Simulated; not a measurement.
## TlBi2: the effect of functional

TlBi2:

```xyz
3
Lattice="5.7087 0.0000 0.0000 -2.8543 4.9438 0.0000 0.0000 0.0000 3.3938" Properties=species:S:1:pos:R:3 pbc="T T T"
Bi    0.0000    3.2959    1.6969
Bi    2.8543    1.6479    1.6969
Tl    0.0000    0.0000    0.0000
```

The cell is a database's computed one.

Alike in all runs:

* Program: an electronic-structure code
* Task: band structure
* Potentials or basis: all-electron LAPW, scalar-relativistic
* Basis error allowed: 0.002 eV/atom
* k mesh: 6 × 6 × 8
* Occupations: fermi-dirac, width 0.05 eV
* Spin: no spin polarisation

```tsv
functional	cutoff	pressure (GPa)
PBEsol	163 eV (chosen from the basis error)	-1.9
LDA	164 eV (chosen from the basis error)	?
r2SCAN	163 eV (chosen from the basis error)	0.1
```

**Question.** What does the run with functional LDA give?

**Answer.** Pressure -3.2 GPa.

Time and hardware: 3 timed runs behind this (inputs of 3 atoms) took 21 to 25 s of wall time each, on 2 threads of Arm Neoverse V2. The hosts were shared with other jobs. The program was a development build.
